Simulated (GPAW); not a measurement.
# ZrC (Fm-3m) in GPAW: settings compared, part 2 of 2

GPAW 26.7.0. Earlier steps stand in the parts before.

## 3. Single point, TB-mBJ

run.py

```python
from ase.dft.bandgap import bandgap
from ase.io import read, write
from gpaw import GPAW, PW

atoms = read('ZrC.xyz')

calc = GPAW(mode=PW(800),
            xc='TB09',
            kpts={'size': (8, 8, 8), 'gamma': True},
            occupations={'name': 'fermi-dirac', 'width': 0.05},
            nbands=18,
            convergence={'density': 1e-05, 'energy': 1e-05},
            eigensolver='cg',
            maxiter=150,
            txt='gpaw.txt')
atoms.calc = calc
energy = atoms.get_potential_energy()
calc.write('gs.gpw')
write('result.traj', atoms)
print('Fermi level:', round(calc.get_fermi_level(), 4), 'eV')
print(f'Gap: {bandgap(calc)[0]:.4f} eV, direct: {bandgap(calc, direct=True)[0]:.4f} eV')
```

ZrC.xyz

```xyz
2
Lattice="0.0000000000 2.3650000000 2.3650000000 2.3650000000 0.0000000000 2.3650000000 2.3650000000 2.3650000000 0.0000000000" Properties=species:S:1:pos:R:3 pbc="T T T"
Zr     2.3650000000      2.3650000000      2.3650000000
C      0.0000000000      0.0000000000      0.0000000000
```

Potentials or basis: GPAW PAW data sets for LDA (gpaw-data 1.2.1), pw.

On the command line:

```bash
$ OMP_NUM_THREADS=1 python run.py
```

gpaw.txt:

```text
___ ___ ___ _ _ _
 |   |   |_  | | | |
 | | | | | . | | | |
 |__ |  _|___|_____|  26.7.0
 |___|_|

Input parameters:
  convergence: {density: 1e-05,
                energy: 1e-05}
  eigensolver: cg
  kpts: {gamma: True,
         size: (8, 8, 8)}
  maxiter: 150
  mode: {ecut: 800.0,
         name: pw}
  nbands: 18
  occupations: {name: fermi-dirac,
                width: 0.05}
  xc: TB09

System changes: positions, numbers, cell, pbc, initial_charges, initial_magmoms

Initialize ...

species:
  Zr:
    name:    Zirconium
    Z:       40.0
    valence: 12
    core:    28
    charge:  0.0  # [|e|]
    compensation charges:
      type: gauss
      rc: 0.40  # [Å]
      lmax: 2
    cutoffs:
      filter: 2.39  # [Å]
      core: 1.59  # [Å]
    projectors
    | kind |    occ | energy [eV] | rcut [Å] |
    |------|--------|-------------|----------|
    |   4s |  2.000 |     -54.491 |    1.323 |
    |   5s |  2.000 |      -4.587 |    1.323 |
    |   4p |  6.000 |     -32.510 |    1.334 |
    |   5p |  0.000 |      -1.548 |    1.334 |
    |   4d |  2.000 |      -3.736 |    1.244 |
    |    d |        |      23.475 |    1.244 |

    Using partial waves for Zr as LCAO basis

  C:
    name:    Carbon
    Z:       6.0
    valence: 4
    core:    2
    charge:  0.0  # [|e|]
    compensation charges:
      type: gauss
      rc: 0.20  # [Å]
      lmax: 2
    cutoffs:
      filter: 1.14  # [Å]
      core: 1.14  # [Å]
    projectors
    | kind |    occ | energy [eV] | rcut [Å] |
    |------|--------|-------------|----------|
    |   2s |  2.000 |     -13.639 |    0.635 |
    |   2p |  2.000 |      -5.414 |    0.635 |
    |    s |        |      13.573 |    0.635 |
    |    p |        |      21.797 |    0.635 |
    |    d |        |       0.000 |    0.635 |

    Using partial waves for C as LCAO basis

Reference energy: -98805.365233  # eV

Spin-paired calculation

Convergence criteria:
 Maximum [total energy] change in last 3 cyles: 1e-05 eV / valence electron
 Maximum integral of absolute [dens]ity change: 1e-05 electrons / valence electron
 Maximum integral of absolute [eigenst]ate change: 4e-08 eV^2 / valence electron
 Maximum number of scf [iter]ations: 150
 (Square brackets indicate name in SCF output, whereas a 'c' in
 the SCF output indicates the quantity has converged.)

Symmetries present (total): 48

  ( 1  0  0)  ( 1  0  0)  ( 1  0  0)  ( 1  0  0)  ( 1  0 -1)  ( 1  0 -1)
  ( 1  0 -1)  ( 1 -1  0)  ( 0  1  0)  ( 0  0  1)  ( 1  0  0)  ( 1 -1  0)
  ( 1 -1  0)  ( 1  0 -1)  ( 0  0  1)  ( 0  1  0)  ( 1 -1  0)  ( 1  0  0)

  ( 1  0 -1)  ( 1  0 -1)  ( 1 -1  0)  ( 1 -1  0)  ( 1 -1  0)  ( 1 -1  0)
  ( 0  1 -1)  ( 0  0 -1)  ( 1  0  0)  ( 1  0 -1)  ( 0 -1  1)  ( 0 -1  0)
  ( 0  0 -1)  ( 0  1 -1)  ( 1  0 -1)  ( 1  0  0)  ( 0 -1  0)  ( 0 -1  1)

  ( 0  1  0)  ( 0  1  0)  ( 0  1  0)  ( 0  1  0)  ( 0  1 -1)  ( 0  1 -1)
  ( 1  0  0)  ( 0  1 -1)  ( 0  0  1)  (-1  1  0)  ( 1  0 -1)  ( 0  1  0)
  ( 0  0  1)  (-1  1  0)  ( 1  0  0)  ( 0  1 -1)  ( 0  0 -1)  (-1  1  0)

  ( 0  1 -1)  ( 0  1 -1)  ( 0  0  1)  ( 0  0  1)  ( 0  0  1)  ( 0  0  1)
  ( 0  0 -1)  (-1  1  0)  ( 1  0  0)  ( 0  1  0)  ( 0 -1  1)  (-1  0  1)
  ( 1  0 -1)  ( 0  1  0)  ( 0  1  0)  ( 1  0  0)  (-1  0  1)  ( 0 -1  1)

  ( 0  0 -1)  ( 0  0 -1)  ( 0  0 -1)  ( 0  0 -1)  ( 0 -1  1)  ( 0 -1  1)
  ( 1  0 -1)  ( 0  1 -1)  ( 0 -1  0)  (-1  0  0)  ( 1 -1  0)  ( 0  0  1)
  ( 0  1 -1)  ( 1  0 -1)  (-1  0  0)  ( 0 -1  0)  ( 0 -1  0)  (-1  0  1)

  ( 0 -1  1)  ( 0 -1  1)  ( 0 -1  0)  ( 0 -1  0)  ( 0 -1  0)  ( 0 -1  0)
  ( 0 -1  0)  (-1  0  1)  ( 1 -1  0)  ( 0  0 -1)  ( 0 -1  1)  (-1  0  0)
  ( 1 -1  0)  ( 0  0  1)  ( 0 -1  1)  (-1  0  0)  ( 1 -1  0)  ( 0  0 -1)

  (-1  1  0)  (-1  1  0)  (-1  1  0)  (-1  1  0)  (-1  0  1)  (-1  0  1)
  ( 0  1  0)  ( 0  1 -1)  (-1  0  1)  (-1  0  0)  ( 0  0  1)  ( 0 -1  1)
  ( 0  1 -1)  ( 0  1  0)  (-1  0  0)  (-1  0  1)  ( 0 -1  1)  ( 0  0  1)

  (-1  0  1)  (-1  0  1)  (-1  0  0)  (-1  0  0)  (-1  0  0)  (-1  0  0)
  (-1  1  0)  (-1  0  0)  ( 0  0 -1)  ( 0 -1  0)  (-1  1  0)  (-1  0  1)
  (-1  0  0)  (-1  1  0)  ( 0 -1  0)  ( 0  0 -1)  (-1  0  1)  (-1  1  0)

512 k-points: 8 x 8 x 8 Monkhorst-Pack grid + [1/16,1/16,1/16]
29 k-points in the irreducible part of the Brillouin zone
       k-points in crystal coordinates                weights
   0:     0.00000000    0.00000000    0.00000000          1/512
   1:     0.12500000    0.12500000    0.00000000          6/512
   2:     0.12500000    0.12500000    0.12500000          8/512
   3:     0.25000000    0.12500000    0.12500000         12/512
   4:     0.25000000    0.25000000    0.00000000          6/512
   5:     0.25000000    0.25000000    0.12500000         24/512
   6:     0.25000000    0.25000000    0.25000000          8/512
   7:     0.37500000    0.25000000   -0.37500000         24/512
   8:     0.37500000    0.25000000    0.12500000         24/512
   9:     0.37500000    0.25000000    0.25000000         24/512
          ...
  28:     0.50000000    0.50000000    0.50000000          4/512

Wave functions: Plane wave expansion
  Cutoff energy: 800.000 eV
  Number of coefficients (min, max): 1348, 1380
  Pulay-stress correction: 0.000000 eV/Ang^3 (de/decut=0.000000)
  Using FFTW library
  ScaLapack parameters: grid=1x1, blocksize=None
  Wavefunction extrapolation:
    Improved wavefunction reuse through dual PAW basis

Occupation numbers: Fermi-Dirac:
  width: 0.0500  # eV

Eigensolver
   CG(niter=4, rtol=3.0e-01)

Densities:
  Coarse grid: 24*24*24 grid
  Fine grid: 48*48*48 grid
  Total Charge: 0.000000

Density mixing:
  Method: separate
  Backend: msr1
  Linear mixing parameter: 0.05
  old densities: 10
  Width of damping distribution: 1.1
  Damping of long wavelength oscillations: 20

Hamiltonian:
  XC and Coulomb potentials evaluated on a 48*48*48 grid
  Using the TB09 Exchange-Correlation functional
  External potential:
    NoExternalPotential

XC parameters: TB09 with 2 nearest neighbor stencil

Number of atoms: 2
Number of atomic orbitals: 17
Number of bands in calculation: 18
Number of valence electrons: 16
Bands to converge: occupied

... initialized

Initializing position-dependent things.

Density initialized from atomic densities
Creating initial wave functions:
  17 bands from LCAO basis set
  1 band from random numbers

               Zr

       C

Atomic positions and initial magnetic moments

Positions:
   0 Zr     2.365000    2.365000    2.365000    ( 0.0000,  0.0000,  0.0000)
   1 C      0.000000    0.000000    0.000000    ( 0.0000,  0.0000,  0.0000)

Unit cell:
           periodic     x           y           z      points  spacing
  1. axis:    yes    0.000000    2.365000    2.365000    24     0.1138
  2. axis:    yes    2.365000    0.000000    2.365000    24     0.1138
  3. axis:    yes    2.365000    2.365000    0.000000    24     0.1138

  Lengths:   3.344615   3.344615   3.344615
  Angles:   60.000000  60.000000  60.000000

Effective grid spacing dv^(1/3) = 0.1242

iter:   1  3111.083252
iter:   2  3113.925478   +2.06  -1.04
iter:   3  3114.462574   +0.50  -0.99
iter:   4  3113.984810   -0.03  -1.39
iter:   5  3114.747690   -0.52  -1.31
iter:   6  3115.586401   +0.07  -1.60
iter:   7  3115.888107   -0.22  -1.67
iter:   8  3116.058344   -0.62  -1.65
iter:   9  3116.211772   -0.41  -1.58
iter:  10  3116.124956   -0.53  -1.76
[... 101 further cycles ...]
iter: 112  3117.262722   -6.38  -3.87
iter: 113  3117.262271   -7.11  -3.95
iter: 114  3117.261720   -7.08  -4.01
iter: 115  3117.261041   -6.88  -4.09
iter: 116  3117.260040   -6.82  -4.20
iter: 117  3117.258446   -6.92  -4.39
iter: 118  3117.255608   -7.17  -4.71
iter: 119  3117.255846   -8.00c -5.48c
iter: 120  3117.255880   -8.71c -5.72c
iter: 121  3117.255817c  -8.85c -6.08c

Converged after 121 iterations.

Dipole moment: (0.000000, 0.000000, 0.000000) |e|*Ang

Energy contributions relative to reference atoms: (reference = -98805.365233)

Kinetic:         +7.505767
Potential:       -9.465029
External:        +0.000000
XC:            +3119.113106
Entropy (-ST):   -0.002820
Local:           +0.103383
SIC:             +0.000000
--------------------------
Free energy:   +3117.254407
Extrapolated:  +3117.255817

Showing only first 2 kpts
 Kpt  Band  Eigenvalues  Occupancy
  0     6     10.97598    0.00000
  0     7     10.97598    0.00000
  0     8     11.27943    0.00000
  0     9     11.27943    0.00000

  1     6     10.03207    0.89138
  1     7     10.03207    0.89138
  1     8     10.74609    0.00000
  1     9     12.79080    0.00000

Fermi level: 10.02117

No gap
No difference between direct/indirect transitions
Writing to gs.gpw (mode='')
```

Results:

```yaml
Band_gap_on_the_k_mesh: none (metal or under the smearing width)
```

Caveat: a model potential gives levels but no total energy; the PAW data sets were made with another functional, which shifts forces and pressure a little.

## 4. Band structure, PBE

run.py

```python
from ase.dft.bandgap import bandgap
from ase.io import read, write
from ase.units import GPa
from gpaw import GPAW, PW

atoms = read('ZrC.xyz')

calc = GPAW(mode=PW(800),
            xc='PBE',
            kpts={'size': (10, 10, 10), 'gamma': True},
            occupations={'name': 'fermi-dirac', 'width': 0.05},
            nbands=18,
            convergence={'density': 1e-05, 'energy': 1e-05},
            maxiter=150,
            txt='gpaw.txt')
atoms.calc = calc
energy = atoms.get_potential_energy()
forces = atoms.get_forces()
stress = atoms.get_stress()
calc.write('gs.gpw')
write('result.traj', atoms)
print(f'Energy: {energy:.6f} eV')
print('Forces (eV/A):')
print(forces.round(4))
print('Stress (GPa):', (stress / GPa).round(3))
print('Fermi level:', round(calc.get_fermi_level(), 4), 'eV')
print(f'Gap: {bandgap(calc)[0]:.4f} eV, direct: {bandgap(calc, direct=True)[0]:.4f} eV')

path = atoms.cell.bandpath('GXWKGLUWLK,UX', npoints=100, eps=1e-4)
bs_calc = calc.fixed_density(kpts=path, symmetry='off', nbands=27,
                             convergence={'bands': 'CBM+6.0', 'eigenstates': 1e-6}, txt='bands.txt')
bs = bs_calc.band_structure()
bs.write('bs.json')
print(f'Gap on the path: {bandgap(bs_calc)[0]:.4f} eV')
```

ZrC.xyz is that of step 3.

Potentials or basis: GPAW PAW data sets (gpaw-data 1.2.1), pw.

On the command line:

```bash
$ OMP_NUM_THREADS=1 python run.py
```

The run converged. Its results:

* Free energy: -18.3949 eV
* Pressure: -3.8 GPa
* Band gap along the path: none (metal or under the smearing width)

Levels at the corners of the path, in eV from the Fermi level:
```tsv
point	band 6	band 7	band 8	band 9	band 10	band 11
Γ	0.92	0.92	0.92	1.08	1.08	1.08
X	-2.10	-1.70	0.03	0.03	4.34	5.51
W	-2.60	-2.34	-2.34	3.22	3.22	5.52
K	-3.01	-2.30	-1.55	1.47	4.76	5.26
Γ	0.92	0.92	0.92	1.08	1.08	1.08
L	-5.22	-2.87	-2.87	4.38	4.38	5.20
U	-3.01	-2.30	-1.55	1.47	4.76	5.26
W	-2.60	-2.34	-2.34	3.22	3.22	5.52
L	-5.22	-2.87	-2.87	4.38	4.38	5.20
K	-3.01	-2.30	-1.55	1.47	4.76	5.26
U	-3.01	-2.30	-1.55	1.47	4.76	5.26
X	-2.10	-1.70	0.03	0.03	4.34	5.51
```

## 5. Band structure, PBE, spin-orbit coupling, no magnetisation

Edit run.py of step 4 so:

```diff
@@ -1 +1,2 @@
+import numpy as np
 from ase.dft.bandgap import bandgap
@@ -4,2 +5,3 @@
 from gpaw import GPAW, PW
+from gpaw.spinorbit import soc_eigenstates
 
@@ -9,3 +11,3 @@
             xc='PBE',
-            kpts={'size': (10, 10, 10), 'gamma': True},
+            kpts={'size': (7, 7, 7), 'gamma': True},
             occupations={'name': 'fermi-dirac', 'width': 0.05},
@@ -28,3 +30,3 @@
 
-path = atoms.cell.bandpath('GXWKGLUWLK,UX', npoints=100, eps=1e-4)
+path = atoms.cell.bandpath('GXWKGLUWLK,UX', npoints=80, eps=1e-4)
 bs_calc = calc.fixed_density(kpts=path, symmetry='off', nbands=27,
@@ -34 +36,7 @@
 print(f'Gap on the path: {bandgap(bs_calc)[0]:.4f} eV')
+
+soc = soc_eigenstates(bs_calc, theta=0, phi=0)
+np.savetxt('soc_bands.dat', soc.eigenvalues(), fmt='%.4f')
+mesh = soc_eigenstates('gs.gpw', theta=0, phi=0)
+np.savetxt('soc_mesh.dat', mesh.eigenvalues(), fmt='%.4f')
+print('Fermi level with spin-orbit coupling:', round(mesh.fermi_level, 4), 'eV')
```

ZrC.xyz is that of step 4.

On the command line:

```bash
$ OMP_NUM_THREADS=1 python run.py
```

Results (log left out):

* Free energy: -18.3924 eV
* Pressure: -3.9 GPa
* Band gap along the path: none (metal or under the smearing width)

Levels at the corners of the path, in eV from the Fermi level:
| point | band 12 | band 13 | band 14 | band 15 | band 16 | band 17 | band 18 | band 19 | band 20 | band 21 |
| --- | --- | --- | --- | --- | --- | --- | --- | --- | --- | --- |
| Γ | 0.94 | 1.01 | 1.01 | 1.01 | 1.01 | 1.11 | 1.11 | 1.11 | 1.11 | 1.19 |
| X | -2.04 | -1.64 | -1.64 | 0.04 | 0.04 | 0.16 | 0.16 | 4.40 | 4.40 | 5.52 |
| W | -2.53 | -2.35 | -2.35 | -2.20 | -2.20 | 3.27 | 3.27 | 3.29 | 3.29 | 5.58 |
| K | -2.95 | -2.24 | -2.24 | -1.48 | -1.48 | 1.54 | 1.54 | 4.81 | 4.81 | 5.33 |
| Γ | 0.94 | 1.01 | 1.01 | 1.01 | 1.01 | 1.11 | 1.11 | 1.11 | 1.11 | 1.19 |
| L | -5.16 | -2.81 | -2.81 | -2.79 | -2.79 | 4.44 | 4.44 | 4.45 | 4.45 | 5.26 |
| U | -2.95 | -2.24 | -2.24 | -1.48 | -1.48 | 1.54 | 1.54 | 4.81 | 4.81 | 5.33 |
| W | -2.53 | -2.35 | -2.35 | -2.20 | -2.20 | 3.27 | 3.27 | 3.29 | 3.29 | 5.58 |
| L | -5.16 | -2.81 | -2.81 | -2.79 | -2.79 | 4.44 | 4.44 | 4.45 | 4.45 | 5.26 |
| K | -2.95 | -2.24 | -2.24 | -1.48 | -1.48 | 1.54 | 1.54 | 4.81 | 4.81 | 5.33 |
| U | -2.95 | -2.24 | -2.24 | -1.48 | -1.48 | 1.54 | 1.54 | 4.81 | 4.81 | 5.33 |
| X | -2.04 | -1.64 | -1.64 | 0.04 | 0.04 | 0.16 | 0.16 | 4.40 | 4.40 | 5.52 |

Caveat: spin-orbit coupling was added after a scalar SCF, so levels and gaps hold it while energy, forces, pressure and moments don't; this program's spin-orbit splittings come out too wide for heavy elements.

## 6. Summary

```tsv
task	level	potentials or basis	spin	k mesh	cutoff (eV)	hybrids on these orbitals	band path	band points	spin axis theta (degrees)	spin axis phi (degrees)	mesh quality	gap on the mesh (eV)	pressure (GPa)
one-shot levels on a semilocal density	PBE	GPAW PAW data sets (gpaw-data 1.2.1), pw	off	6 × 6 × 6	600	["HSE06", "HSE03", "EXX"]	-	-	-	-	coarse	none	-3.7
single point	TB-mBJ	GPAW PAW data sets for LDA (gpaw-data 1.2.1), pw	off	8 × 8 × 8	800	-	-	-	-	-	not flagged	none	-
band structure	PBE	GPAW PAW data sets (gpaw-data 1.2.1), pw	off	10 × 10 × 10	800	-	GXWKGLUWLK,UX	100	-	-	not flagged	-	-3.8
band structure	PBE	GPAW PAW data sets (gpaw-data 1.2.1), pw	SOC, no magnetisation	7 × 7 × 7	800	-	GXWKGLUWLK,UX	80	0	0	not flagged	-	-3.9
```

Alike in all rows: cell as given; smearing fermi-dirac 0.05 eV.

Caveats: some runs use coarse meshes; the cutoff is short for stress and forces, so pressures can be off by a GPa or more (some runs); one-shot exact exchange on a metal's smeared states is rough (some runs); a model potential gives levels but no total energy (some runs); the PAW data sets were made with another functional, which shifts forces and pressure a little (some runs); spin-orbit coupling was added after a scalar SCF, so levels and gaps hold it while energy, forces, pressure and moments don't (some runs); this program's spin-orbit splittings come out too wide for heavy elements (some runs).

Total energies depend on the potentials used, so only differences within one code and one set of settings carry meaning.
